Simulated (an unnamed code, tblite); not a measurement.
GeI2: GFN1-xTB, run from Python

These are simulated results from tblite 0.8.0, not measurements. The cell began as a measured structure and was relaxed with r2SCAN+rVV10 in plane waves (unnamed code). All runs are without spin polarisation.

Space group P-3m1 (No. 164), trigonal; a = 4.224 Å, c = 6.883 Å in the conventional setting, 35.46 Å³ an atom. Around Ge lie 6 I at 3.00 Å; around I lie 3 Ge at 3.00 Å.

tblite solves periodic systems at the zone centre alone, so the script builds a cluster of 3×3×2 conventional cells (54 atoms), which folds in a coarse mesh of k points.

run.py reads:

```python
import json
from ase import Atoms
from ase.build import make_supercell
from ase.units import Bohr, GPa, Hartree
from tblite.interface import Calculator

atoms = Atoms(['Ge', 'I', 'I'],
              cell=[[4.224427, 0.0, 0.0], [-2.112214, 3.658461, -0.0], [0.0, -0.0, 6.883311]],
              scaled_positions=[[0.0, -0.0, 0.0], [0.333333, 0.666667, 0.253718], [0.666667, 0.333333, 0.746282]],
              pbc=True)
cluster = make_supercell(atoms, [[3, 0, 0], [0, 3, 0], [0, 0, 2]])
calc = Calculator('GFN1-xTB', cluster.numbers, cluster.positions / Bohr, lattice=cluster.cell[:] / Bohr, periodic=cluster.pbc)
calc.set('temperature', 0.02 / Hartree)
calc.set('max-iter', 150)
res = calc.singlepoint()
levels = res.get('orbital-energies') * Hartree
nv = round(res.get('orbital-occupations').sum() / 2)
cells = len(cluster) // len(atoms)
out = {'energy_per_cell': res.get('energy') * Hartree / cells, 'homo': levels[nv - 1], 'lumo': levels[nv],
       'stress': (-res.get('virial') * Hartree / cluster.get_volume() / GPa).tolist(), 'charges': res.get('charges')[:len(atoms)].tolist(), 'electrons': 2 * nv / cells}
json.dump(out, open('results.json', 'w'))
for key, value in out.items():
    print(key, value)
```

Command: `python run.py`.

The log:

```
------------------------------------------------------------
  cycle        total energy    energy error   density error
------------------------------------------------------------
      1     -173.0374353785  -1.7268555E+02   3.1143944E-01
      2     -172.6867580163   3.5067736E-01   3.2304873E-01
      3     -174.0897098687  -1.4029519E+00   8.7561480E-02
      4     -174.2391500308  -1.4944016E-01   9.0365561E-02
      5     -174.3856450543  -1.4649502E-01   1.9041566E-02
      6     -174.3913251314  -5.6800771E-03   2.1728322E-03
      7     -174.3913685399  -4.3408508E-05   1.3954768E-03
      8     -174.3914207523  -5.2212433E-05   1.3047909E-04
      9     -174.3914209299  -1.7755389E-07   1.0069019E-04
     10     -174.3914212372  -3.0729231E-07   3.5149324E-05
     11     -174.3914212572  -1.9990466E-08   1.7150029E-05
------------------------------------------------------------

energy_per_cell -263.6351268425869
homo -9.310333500666605
lumo -8.229052958975638
stress [[-1.715103801068051, -0.00013441907432726907, 4.776594371360624e-05], [-0.0001344190743271834, -1.7152621513007629, -2.9865459063431504e-05], [4.7765943713583734e-05, -2.9865459063556858e-05, -2.327302474439426]]
charges [0.17492673618608104, -0.08746219648417465, -0.08745557446302565]
electrons 18.0
```

The cycle table is in hartree for the whole cluster, and the lines after it are in eV (the energy for one cell). The printed stress is in GPa and positive in compression, and the pressure is its mean diagonal.

GFN1-xTB gives a gap of 1.08 eV. On the same cell, plane-wave PBE (unnamed code, 12×12×4 k points and the special points) gives a gap of 1.92 eV and r2SCAN a gap of 2.22 eV; on shared hosts these took about 23 and 61 core-seconds on the 3-atom cell. Spin-orbit coupling, left out in all these runs, can cut or reorder the gap by tenths of an eV, up to about 1 eV with Pb or Bi. xTB was fitted to molecules, so gaps, charges and pressures of solids can be far off, and the gap also depends on the size of the cluster.

The same script was run on cells scaled at fixed shape and fractional coordinates:

| volume (Å³/atom) | energy (meV/atom) | pressure (GPa, positive in compression) | gap (eV) |
| --- | --- | --- | --- |
| 31.21 | 33.0 | 5.17 | 0.69 |
| 33.33 | -6.8 | 1.05 | 0.95 |
| 35.46 | 0.0 | -1.92 | 1.08 |
| 37.59 | 40.5 | -4.05 | 1.17 |
| 39.72 | 104.4 | -5.42 | 1.24 |

A Birch-Murnaghan fit puts the minimum at 34.00 Å³/atom, 4.1 % below the given cell, with a bulk modulus of 50.2 GPa at fixed shape.

xTB was fitted mostly to molecules, and a small cluster samples few k points, so gaps, pressures and kinks along a curve can be far from a solid's.

Spin-orbit coupling is left out, which matters wherever the heavy atoms make up the band edges.
